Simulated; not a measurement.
# KNiF3 (Pm-3m): reference runs

How does KNiF3 come out in PBE? The cell is run as given and disturbed.

Program: an electronic-structure code. These are calculated values, not measurements. Logs are shortened: lines on timing, memory, paths and dates and some standing lists are left out, and cuts for length are marked.

## 1. Starting point

Symmetry: Pm-3m, No. 221, cubic system. The conventional cell has a = 4.000 Å, b = 4.000 Å, c = 4.000 Å, α = 90.00°, β = 90.00°, γ = 90.00°. Ni (site symmetry m-3m) has 6 F at 2.00 Å as nearest neighbours. K (site symmetry m-3m) has 12 F at 2.83 Å as nearest neighbours. Around F (site symmetry 4/mmm) lie 2 Ni at 2.00 Å.

## 2. Single point, PBE, collinear spin, ferromagnetic start

input.yaml reads:

```yaml
crystal:
  lattice:
    - [4.0, 0.0, 0.0]
    - [0.0, 4.0, 0.0]
    - [0.0, 0.0, 4.0]
  atoms:
    - { symbol: Ni, position: [0.5, 0.5, 0.5], spin: 1.0 }
    - { symbol: K, position: [0.0, 0.0, 0.0] }
    - { symbol: F, position: [0.5, 0.0, 0.5] }
    - { symbol: F, position: [0.0, 0.5, 0.5] }
    - { symbol: F, position: [0.5, 0.5, 0.0] }
kpoints:
  mp_grid: { grid: [7, 7, 7] }
scf:
  occupations: { method: fermi_dirac, width: 0.05 }
hamiltonian:
  xc: pbe
  pseudopotentials: { kind: all_electron, lapw: { basis_error: 0.001 } }
magnetization:
  spin_polarized: true
output:
  forces: true
  stress: true
  eigenvalues: true
  populations: true
```

Potentials or basis: all-electron LAPW, scalar-relativistic.

On the command line:

```console
> dft run input.yaml --threads 4 --pin off --max-ram 14336MiB --backend cpu --events-out ev --progress --plain --runs-dir out
```

Output:

```text
Warning: RAYON_NUM_THREADS=4 ignored (pool sized by the plan → 4); use --threads N
Ni: projections on atomic orbitals take those of the free atom 1s2 2s2 2p6 3s2 3p6 3d8 4s2, of charge +0.00 (hamiltonian.pseudopotentials.projection_atoms)
K: projections on atomic orbitals take those of the free atom 1s2 2s2 2p6 3s2 3p6 4s1, of charge +0.00 (hamiltonian.pseudopotentials.projection_atoms)
F: projections on atomic orbitals take those of the free atom 1s2 2s2 2p5, of charge +0.00 (hamiltonian.pseudopotentials.projection_atoms)
LAPW: plane waves up to 10.562 Å⁻¹, error target 1.0e-3 eV per atom; small_component_spin mean_spin; F in spheres of 0.913 Å, 9 of its electrons in bands, Dirac shells []; K in spheres of 1.087 Å, 17 of its electrons in bands, Dirac shells []; Ni in spheres of 1.087 Å, 18 of its electrons in bands, Dirac shells [] (how accurate: hamiltonian.pseudopotentials.lapw.basis_error, Limitations)
Engine: dft, x86_64-unknown-linux-gnu
Pseudopotentials: kind: all_electron
Pseudopotential: Ni, LAPW, valence charge 18, lapw/all_electron/scalar/gaussian/Ni, Koelling and Harmon's equation, gaussian nucleus
Pseudopotential: K, LAPW, valence charge 17, lapw/all_electron/scalar/gaussian/K, Koelling and Harmon's equation, gaussian nucleus
Pseudopotential: F, LAPW, valence charge 9, lapw/all_electron/scalar/gaussian/F, Koelling and Harmon's equation, gaussian nucleus
Functional definition: PBE
  parameter kappa = 0.804
  parameter beta = 0.06672455060314922
  exchange = pbe_x(kappa = kappa, mu = beta*pi^2/3)
  correlation = pbe_c(beta = beta)
Crystal: 5 atoms, lattice volume = 64.000 Å³
Basis set: ecut = 425.0210642060301 eV, 1309 PW (Γ), exchange–correlation at level 2
Bands: 38, of which v1, the nominal top of the filled ones, is band 31 counted from 1 (30 counted from 0)
Symmetry: 48 space group operations
Space group: Pm-3m (ITA 221), of the structure as read, at distance tolerance 4.0e-5 Å
Magnetic group: BNS 221.92 (UNI 1594), of the structure as read, at distance tolerance 4.0e-5 Å
k-points: 20 of 343
Non-local potential: Ni, projectors of the file, none
Non-local potential: K, projectors of the file, none
Non-local potential: F, projectors of the file, none
Initial density: superposition of atomic densities (chi_scale 0.1, normalization cell, long waves kept (reshape's long-wave potential 0.00 eV rms))
Starting moments: Σ|m| = 1 μB on 1 of 5 sites
Initial wavefunctions: plane waves of lowest kinetic energy (no species holds an atomic orbital)
[... 18 lines left out ...]
SCF iter  10: F=-65926.320691 eV  HF=-65926.320691 eV  |F-HF|=8.12e-9  |Δ(HF+E_count)|=   3.61e-9  Δρ=1.85e-6 (↑1.85e-6 ↓1.39e-6)  dr2=4.00e-9  dr2_m=2.34e-10  M=2.000 μB ∫|m|=2.022 μB  ethr=4.59e-11  ⟨swp⟩=3.0  Hψ=4739  notcnv=0
SCF 1 converged in 10 iterations: F = -65926.320691 eV  dr2 = 4.00e-9
the search or the solves at the SCF's close seem to have found levels that the self-consistency loop had missed (the run counts 2). By its estimate they hold under 1e-12 electrons; where the run keeps them, the occupations were computed again with them
SCF converged after 10 iterations
Magnetization: 2.0000 μB (32.0000 up, 30.0000 down)
Absolute magnetization: 2.0222 μB (∫|ρ↑−ρ↓|)
Spin contamination: 0.0017 ħ² per cell (⟨S²⟩ above its minimum at these occupations)
Per-site moments (μB) at R_I (Å): [(1.7464642432998385, 1.0867148456515483), (-0.0004960218485532408, 1.0867148456515483), (0.08087392856430231, 0.9132851245461291), (0.08087392856430231, 0.9132851245461291), (0.08087392856430231, 0.9132851245461291)]
Free energy (F): -65926.320691 eV
Harris-Foulkes:  -65926.320691 eV  (|F-HF|=8.12e-9)
Internal energy: -65926.320667 eV  (E = F + TS)
E sigma→0 (E₀):  -65926.320679 eV
Entropy (-TS):   -0.000024 eV (-0.005 meV/atom)
Fermi energy:    7.192097 eV
--- Per-component energies (eV) ---
  E_band       = -6770.517586
  E_kinetic    = 66700.853546
  E_xc         = -3493.358999
  E_electrostatic = -129133.815214  (all electrons and nuclei)
  E_smearing   = -0.000024  (= −TS)
  E_closure    = 0.000000  (closes the sum)
  E_atoms      = -65901.893867  (free atoms, spherical and without spin; not in F)
  Σ components = -65926.320691   (vs F -65926.320691, Δ=0.00e0)
  Basis errors (estimates in eV, not in F): energy 4.4e-4 per atom: plane waves 3.9e-4 (2.3e-4 summed), levels above the bands 6.3e-85, relativity 2.6e-7, radial functions 4.5e-5, core shells 1.6e-8; eigenvalues (radial functions only) 2.3e-5; not estimated: angular momenta, meshes, grids; target (lapw.basis_error) 1.0e-3; muffin-tin radii F 0.913 Å, K 1.087 Å, Ni 1.087 Å
--- Forces (eV/Å), atoms counted from 1 ---
  atom   1  Ni     0.00000000     0.00000000     0.00000000
  atom   2  K      0.00000000     0.00000000     0.00000000
  atom   3  F      0.00000000    -0.00000000    -0.00000000
  atom   4  F     -0.00000000    -0.00000000     0.00000000
  atom   5  F      0.00000000     0.00000000     0.00000000
  max |Σ_I F_I| component: 1.86e-29 eV/Å
--- Stress (GPa, compression-positive) ---
        5.072378      -0.000000       0.000000
       -0.000000       5.072378       0.000000
        0.000000       0.000000       5.072378
  P = ⅓ Tr σ = 5.0724 GPa (50.724 kbar)
--- Band table (eV; the first three rows and the last of 40) ---
  k-point 0 ↑: bands = ["-647.3167", "-647.3167", "-647.3167", "-339.3042", "-266.0023", "-266.0023", "-266.0023", "-97.4669", "-57.8459", "-57.8459", "-57.8459", "-21.4609", "-16.2834", "-15.6665", "-15.6665", "-4.9508", "-4.9508", "-4.9508", "1.2892", "1.2892", "1.2892", "3.3321", "3.3321", "3.3321", "3.5344", "3.5344", "3.5344", "4.2267", "4.2267", "4.8563", "4.8563", "4.8563", "10.5607", "14.3096", "14.3096", "16.3518", "16.7407", "16.7407"]
  k-point 1 ↑: bands = ["-647.3167", "-647.3167", "-647.3167", "-339.3042", "-266.0023", "-266.0023", "-266.0023", "-97.4669", "-57.8460", "-57.8459", "-57.8459", "-21.4556", "-16.2596", "-15.6856", "-15.6651", "-4.9490", "-4.9408", "-4.9408", "1.0569", "1.3075", "1.3075", "3.1804", "3.2006", "3.2006", "3.2883", "3.4699", "3.4699", "4.2270", "4.6669", "4.8585", "5.0252", "5.0252", "10.9384", "14.4815", "14.5097", "16.4667", "16.7592", "16.7592"]
  k-point 2 ↑: bands = ["-647.3167", "-647.3167", "-647.3167", "-339.3042", "-266.0023", "-266.0023", "-266.0023", "-97.4669", "-57.8462", "-57.8459", "-57.8459", "-21.4437", "-16.2010", "-15.7335", "-15.6618", "-4.9450", "-4.9183", "-4.9183", "0.5946", "1.3552", "1.3552", "2.7842", "2.9040", "2.9040", "3.1923", "3.4013", "3.4013", "4.2276", "4.8633", "5.2045", "5.3237", "5.3237", "11.9290", "14.7983", "14.8845", "16.7950", "16.7950", "16.8684"]
  k-point 19 ↓: bands = ["-647.2375", "-647.2375", "-647.2375", "-339.3043", "-266.0025", "-266.0025", "-266.0025", "-95.2369", "-55.6708", "-55.6708", "-55.6708", "-21.4028", "-15.6665", "-15.6295", "-15.6295", "-5.1173", "-5.1173", "-5.0970", "-0.2235", "1.6632", "1.6632", "1.9638", "2.0228", "2.0228", "3.9501", "3.9501", "3.9835", "6.6491", "6.6548", "6.6548", "9.4097", "9.4097", "14.4496", "14.6360", "14.6360", "17.8088", "17.8088", "17.8819"]
--- Löwdin populations: 5 sites ---
  site symbol       q [e]    m [muB]
     0     Ni     26.6538     1.7233
     1      K     18.1902    -0.0008
     2      F      9.6634     0.0912
     3      F      9.6634     0.0912
     4      F      9.6634     0.0912
  spilling = 0.002241 (of n_electrons = 74.000000)
```

Wall time 8.2 s (4 threads of Intel Xeon 6975P-C (Granite Rapids), shared host); peak memory 0.69 GiB.

What came out:

| Property | Result |
| --- | --- |
| Free energy | -65926.3207 eV |
| Pressure | 5.1 GPa |
| Band gap on the k mesh | 0.87 eV, indirect (least direct gap 1.18 eV) |
| Net moment | 2.00 μB per cell |
| Absolute moment | 2.02 μB per cell |
| Site moments | Ni +1.75; K -0.00; F +0.08 μB |
| Loewdin charges | Ni +1.35; K +0.81; F -0.66 e |

Caveat: an odd mesh through Γ misses points on the zone boundary, where band edges often lie; a cell with one magnetic atom can't hold antiferromagnetic order, which such compounds often take.

## 3. Single point, PBE, collinear spin, ferromagnetic start (atoms moved at random, drawn with an rms of 0.05 Å)

input.yaml reads:

```yaml
crystal:
  lattice:
    - [4.0, 0.0, 0.0]
    - [0.0, 4.0, 0.0]
    - [0.0, 0.0, 4.0]
  atoms:
    - { symbol: Ni, position: [0.503377, 0.494932, 0.501524], spin: 1.0 }
    - { symbol: K, position: [-0.012531, 0.002362, 0.007961] }
    - { symbol: F, position: [0.506558, -0.011664, 0.495466] }
    - { symbol: F, position: [0.000205, 0.49637, 0.496625] }
    - { symbol: F, position: [0.514314, 0.502589, -0.001216] }
kpoints:
  mp_grid: { grid: [7, 7, 7] }
scf:
  occupations: { method: fermi_dirac, width: 0.05 }
hamiltonian:
  xc: pbe
  pseudopotentials: { kind: all_electron, lapw: { basis_error: 0.001 } }
magnetization:
  spin_polarized: true
output:
  forces: true
  stress: true
  eigenvalues: true
  populations: true
```

Potentials or basis: all-electron LAPW, scalar-relativistic.

On the command line:

```console
> dft run input.yaml --threads 4 --pin off --max-ram 14336MiB --backend cpu --events-out ev --progress --plain --runs-dir out
```

Output:

```text
Warning: RAYON_NUM_THREADS=4 ignored (pool sized by the plan → 4); use --threads N
Ni: projections on atomic orbitals take those of the free atom 1s2 2s2 2p6 3s2 3p6 3d8 4s2, of charge +0.00 (hamiltonian.pseudopotentials.projection_atoms)
K: projections on atomic orbitals take those of the free atom 1s2 2s2 2p6 3s2 3p6 4s1, of charge +0.00 (hamiltonian.pseudopotentials.projection_atoms)
F: projections on atomic orbitals take those of the free atom 1s2 2s2 2p5, of charge +0.00 (hamiltonian.pseudopotentials.projection_atoms)
LAPW: plane waves up to 10.715 Å⁻¹, error target 1.0e-3 eV per atom; small_component_spin mean_spin; F in spheres of 0.901 Å, 9 of its electrons in bands, Dirac shells []; K in spheres of 1.073 Å, 17 of its electrons in bands, Dirac shells []; Ni in spheres of 1.073 Å, 18 of its electrons in bands, Dirac shells [] (how accurate: hamiltonian.pseudopotentials.lapw.basis_error, Limitations)
[... 10 set-up lines as earlier in the session ...]
Crystal: 5 atoms, lattice volume = 64.000 Å³
Basis set: ecut = 437.427370702591 eV, 1357 PW (Γ), exchange–correlation at level 2
Bands: 38, of which v1, the nominal top of the filled ones, is band 31 counted from 1 (30 counted from 0)
Symmetry: 1 space group operations
Space group: P1 (ITA 1), of the structure as read, at distance tolerance 4.0e-5 Å
Magnetic group: BNS 1.1 (UNI 1), of the structure as read, at distance tolerance 4.0e-5 Å
k-points: 172 of 343 (time reversal used)
[... 4 set-up lines as earlier in the session ...]
Starting moments: Σ|m| = 1 μB on 1 of 5 sites
[... 1 set-up line as earlier in the session ...]
Functional: x = pbe(κ = 0.804, μ = 0.2195149727645171), c = pbe(β = 0.06672455060314922)
iter 1 solved again at ethr=4.12e-3 eV; its pass at ethr=1.00e-1 eV (dr2=2.55e0 eV) is discarded
SCF iter   1: F=—  HF=-65927.558566 eV  |F-HF|=—  |Δ(HF+E_count)|=         —  Δρ=4.07e-2 (↑3.67e-2 ↓4.07e-2)  dr2=2.55e0  dr2_m=3.26e-1  M=2.000 μB ∫|m|=2.001 μB  β_m=0.30  ethr=4.12e-3  ⟨swp⟩=2.0  Hψ=83909  notcnv=0
Mixer restart at iter 1: flushing history
preconditioner: auto → Kerker (q_TF=auto, 2.714 Å⁻¹)  [metal: Δε(μ)=0.078 eV  Ē_g=17.406 eV  σ=0.050 eV  W_gap=0.34  n_scr=18 (ndim 8)  ℏωp=29.4 eV  f_vac=0.039  D(μ)=1.79/eV (n_scr^D=18)]
spin=Collinear: Kerker preconditioning applied to the charge; magnetization (m = ρ↑ − ρ↓) channel mixes plain (no charge-response kernel on spin).
SCF iter   2: F=—  HF=-65926.353570 eV  |F-HF|=—  |Δ(HF+E_count)|=    1.20e0  Δρ=2.45e-2 (↑2.28e-2 ↓2.45e-2)  dr2=9.27e-1  dr2_m=1.49e-1  M=1.999 μB ∫|m|=2.001 μB  β_m=0.48  ethr=4.12e-3  ⟨swp⟩=2.0  Hψ=39921  notcnv=0
preconditioner: auto → Resta (q_TF=auto, 2.714 Å⁻¹)  ε∞=4.0  [insulator: Δε(μ)=0.258 eV  Ē_g=16.929 eV  σ=0.050 eV  W_gap=0.83  n_scr=18 (ndim 8)  ℏωp=29.4 eV  f_vac=0.050  D(μ)=0.39/eV (n_scr^D=0)  ε∞_Penn≈4.0]
spin=Collinear: Resta preconditioning applied to the charge; magnetization (m = ρ↑ − ρ↓) channel mixes plain (no charge-response kernel on spin).
SCF iter   3: F=—  HF=-65926.296358 eV  |F-HF|=—  |Δ(HF+E_count)|=   5.72e-2  Δρ=1.05e-2 (↑9.48e-3 ↓1.05e-2)  dr2=2.64e-1  dr2_m=1.35e-2  M=2.000 μB ∫|m|=2.011 μB  β_m=0.56  ethr=1.49e-3  ⟨swp⟩=3.0  Hψ=38536  notcnv=0
iter 4 solved again at ethr=3.55e-5 eV; its pass at ethr=4.26e-4 eV (dr2=2.20e-2 eV) is discarded
SCF iter   4: F=—  HF=-65926.303277 eV  |F-HF|=—  |Δ(HF+E_count)|=         —  Δρ=2.52e-3 (↑2.52e-3 ↓2.51e-3)  dr2=2.20e-2  dr2_m=3.87e-4  M=2.000 μB ∫|m|=2.018 μB  β_m=0.52  ethr=3.55e-5  ⟨swp⟩=2.0  Hψ=67408  notcnv=0
the basis was enlarged: its passes take 2.1 MiB over the memory plan, 4 of 4 planned eigensolver slots
SCF iter   5: F=—  HF=-65926.298745 eV  |F-HF|=—  |Δ(HF+E_count)|=   4.53e-3  Δρ=1.98e-3 (↑1.98e-3 ↓1.78e-3)  dr2=1.40e-2  dr2_m=7.36e-5  M=2.000 μB ∫|m|=2.021 μB  β_m=0.69  ethr=3.55e-5  ⟨swp⟩=3.0  Hψ=40579  notcnv=0
SCF iter   6: F=—  HF=-65926.301075 eV  |F-HF|=—  |Δ(HF+E_count)|=   2.33e-3  Δρ=2.52e-4 (↑2.52e-4 ↓2.49e-4)  dr2=3.91e-4  dr2_m=2.23e-7  M=2.000 μB ∫|m|=2.022 μB  β_m=0.75  ethr=2.26e-5  ⟨swp⟩=2.8  Hψ=39891  notcnv=0
SCF iter   7: F=—  HF=-65926.301130 eV  |F-HF|=—  |Δ(HF+E_count)|=   5.54e-5  Δρ=1.26e-4 (↑1.26e-4 ↓1.15e-4)  dr2=8.92e-5  dr2_m=1.29e-7  M=2.000 μB ∫|m|=2.022 μB  β_m=0.87  ethr=6.30e-7  ⟨swp⟩=2.5  Hψ=37686  notcnv=0
SCF iter   8: F=—  HF=-65926.301135 eV  |F-HF|=—  |Δ(HF+E_count)|=   4.85e-6  Δρ=2.34e-5 (↑2.34e-5 ↓2.15e-5)  dr2=1.61e-6  dr2_m=3.98e-8  M=2.000 μB ∫|m|=2.022 μB  β_m=0.94  ethr=1.44e-7  ⟨swp⟩=3.0  Hψ=39670  notcnv=0
SCF iter   9: F=—  HF=-65926.301137 eV  |F-HF|=—  |Δ(HF+E_count)|=   2.06e-6  Δρ=1.35e-5 (↑1.16e-5 ↓1.35e-5)  dr2=3.70e-7  dr2_m=2.91e-9  M=2.000 μB ∫|m|=2.022 μB  β_m=0.74  ethr=2.59e-9  ⟨swp⟩=3.0  Hψ=40445  notcnv=0
SCF iter  10: F=—  HF=-65926.301137 eV  |F-HF|=—  |Δ(HF+E_count)|=   4.43e-7  Δρ=3.87e-6 (↑3.81e-6 ↓3.87e-6)  dr2=2.83e-8  dr2_m=1.23e-9  M=2.000 μB ∫|m|=2.022 μB  β_m=0.71  ethr=5.96e-10  ⟨swp⟩=3.0  Hψ=40607  notcnv=0
SCF iter  11: F=-65926.301137 eV  HF=-65926.301137 eV  |F-HF|=1.54e-9  |Δ(HF+E_count)|=   1.61e-8  Δρ=1.50e-6 (↑1.19e-6 ↓1.50e-6)  dr2=3.32e-9  dr2_m=2.54e-10  M=2.000 μB ∫|m|=2.022 μB  ethr=4.56e-11  ⟨swp⟩=3.0  Hψ=40082  notcnv=0
SCF 1 converged in 11 iterations: F = -65926.301137 eV  dr2 = 3.32e-9
SCF converged after 11 iterations
Magnetization: 2.0000 μB (32.0000 up, 30.0000 down)
Absolute magnetization: 2.0223 μB (∫|ρ↑−ρ↓|)
Spin contamination: 0.0017 ħ² per cell (⟨S²⟩ above its minimum at these occupations)
Per-site moments (μB) at R_I (Å): [(1.7431047433149356, 1.0731077892326186), (-0.00048241190484965557, 1.0731077892326186), (0.08072169672029794, 0.9006979482574868), (0.08066066466618338, 0.9006979482574868), (0.08090099772466708, 0.9006979482574868)]
Free energy (F): -65926.301137 eV
Harris-Foulkes:  -65926.301137 eV  (|F-HF|=1.54e-9)
Internal energy: -65926.301114 eV  (E = F + TS)
E sigma→0 (E₀):  -65926.301125 eV
Entropy (-TS):   -0.000023 eV (-0.005 meV/atom)
Fermi energy:    7.190536 eV
--- Per-component energies (eV) ---
  E_band       = -6770.431740
  E_kinetic    = 66701.024058
  E_xc         = -3493.391091
  E_electrostatic = -129133.934081  (all electrons and nuclei)
  E_smearing   = -0.000023  (= −TS)
  E_closure    = 0.000000  (closes the sum)
  E_atoms      = -65901.893867  (free atoms, spherical and without spin; not in F)
  Σ components = -65926.301137   (vs F -65926.301137, Δ=0.00e0)
  Basis errors (estimates in eV, not in F): energy 4.3e-4 per atom: plane waves 3.9e-4 (2.3e-4 summed), levels above the bands 3.5e-85, relativity 2.5e-7, radial functions 4.3e-5, core shells 2.4e-8; eigenvalues (radial functions only) 1.9e-5; not estimated: angular momenta, meshes, grids; target (lapw.basis_error) 1.0e-3; muffin-tin radii F 0.901 Å, K 1.073 Å, Ni 1.073 Å
--- Forces (eV/Å), atoms counted from 1 ---
  atom   1  Ni    -0.15860276    -0.17477790    -0.06166778
  atom   2  K      0.17008717    -0.05161358    -0.08329138
  atom   3  F     -0.09044848     0.35609925     0.04840372
  atom   4  F      0.21793906    -0.04524285     0.03964260
  atom   5  F     -0.13898359    -0.08446988     0.05691543
  max |Σ_I F_I| component: 8.59e-6 eV/Å
--- Stress (GPa, compression-positive) ---
        5.218941      -0.018136      -0.052982
       -0.018136       5.297029       0.022899
       -0.052982       0.022899       5.191339
  P = ⅓ Tr σ = 5.2358 GPa (52.358 kbar)
--- Band table (eV; the first three rows and the last of 344) ---
  k-point 0 ↑: bands = ["-647.3190", "-647.3174", "-647.3160", "-339.2913", "-265.9895", "-265.9894", "-265.9892", "-97.4682", "-57.8479", "-57.8474", "-57.8466", "-21.4523", "-16.2875", "-15.6711", "-15.6673", "-4.9443", "-4.9430", "-4.9408", "1.2796", "1.2854", "1.2865", "3.3165", "3.3243", "3.3266", "3.5219", "3.5272", "3.5324", "4.2336", "4.2427", "4.8588", "4.8596", "4.8636", "10.5528", "14.3214", "14.3344", "16.3444", "16.7454", "16.7572"]
  k-point 1 ↑: bands = ["-647.3190", "-647.3174", "-647.3160", "-339.2913", "-265.9895", "-265.9894", "-265.9892", "-97.4682", "-57.8479", "-57.8474", "-57.8466", "-21.4470", "-16.2638", "-15.6881", "-15.6681", "-4.9417", "-4.9338", "-4.9313", "1.0520", "1.3010", "1.3049", "3.1573", "3.1863", "3.2051", "3.2976", "3.4614", "3.4710", "4.2338", "4.6625", "4.8606", "5.0257", "5.0359", "10.9295", "14.4986", "14.5228", "16.4450", "16.7616", "16.7799"]
  k-point 2 ↑: bands = ["-647.3190", "-647.3174", "-647.3160", "-339.2913", "-265.9895", "-265.9894", "-265.9892", "-97.4682", "-57.8480", "-57.8475", "-57.8467", "-21.4350", "-16.2052", "-15.7363", "-15.6649", "-4.9373", "-4.9113", "-4.9097", "0.5944", "1.3485", "1.3531", "2.7751", "2.8836", "2.9068", "3.2075", "3.3938", "3.4026", "4.2340", "4.8651", "5.1849", "5.3210", "5.3392", "11.9164", "14.7922", "14.9024", "16.7038", "16.8113", "16.8954"]
  k-point 171 ↓: bands = ["-647.2397", "-647.2380", "-647.2368", "-339.2914", "-265.9896", "-265.9895", "-265.9893", "-95.2393", "-55.6733", "-55.6730", "-55.6729", "-21.4186", "-15.9358", "-15.6310", "-15.5233", "-4.9664", "-4.9355", "-4.8857", "0.7492", "1.6635", "1.6915", "2.1958", "2.5237", "3.0282", "3.3160", "3.4711", "3.5280", "6.0566", "6.4232", "6.4363", "7.9424", "8.6669", "13.7358", "14.8952", "15.5994", "16.4787", "16.9917", "17.1327"]
--- Löwdin populations: 5 sites ---
  site symbol       q [e]    m [muB]
     0     Ni     26.6544     1.7226
     1      K     18.1900    -0.0008
     2      F      9.6631     0.0915
     3      F      9.6632     0.0913
     4      F      9.6632     0.0915
  spilling = 0.002245 (of n_electrons = 74.000000)
```

Wall time 1.8 min (4 threads of Intel Xeon 6975P-C (Granite Rapids), shared host); peak memory 2.1 GiB.

What came out:

- Free energy: -65926.3011 eV
- Pressure: 5.2 GPa
- Largest force: 0.371 eV/Å
- Band gap on the k mesh: 0.87 eV, indirect (least direct gap 1.18 eV)
- Net moment: 2.00 μB per cell
- Absolute moment: 2.02 μB per cell
- Site moments: Ni +1.74; K -0.00; F +0.08 μB
- Loewdin charges: Ni +1.35; K +0.81; F -0.66 e

Forces on the atoms (eV/Å):
```
Ni  -0.159 -0.175 -0.062
K    0.170 -0.052 -0.083
F   -0.090  0.356  0.048
F    0.218 -0.045  0.040
F   -0.139 -0.084  0.057
```

Levels at points of the mesh, in eV from the valence-band top:
Spin up:
| k point | band 28 | band 29 | band 30 | band 31 | band 32 | band 33 | band 34 | band 35 | band 36 | band 37 |
| --- | --- | --- | --- | --- | --- | --- | --- | --- | --- | --- |
| (0.00, 0.00, 0.00) | -2.49 | -2.48 | -1.86 | -1.86 | -1.86 | 3.83 | 7.60 | 7.61 | 9.62 | 10.02 |
Spin down:
```
           k point  band 27  band 28  band 29  band 30  band 31  band 32  band 33  band 34
(0.00, 0.00, 0.00)    -3.05    -0.90    -0.90    -0.90     0.87     0.87     4.02     7.61
```

Caveat: an odd mesh through Γ misses points on the zone boundary, where band edges often lie; a cell with one magnetic atom can't hold antiferromagnetic order, which such compounds often take.
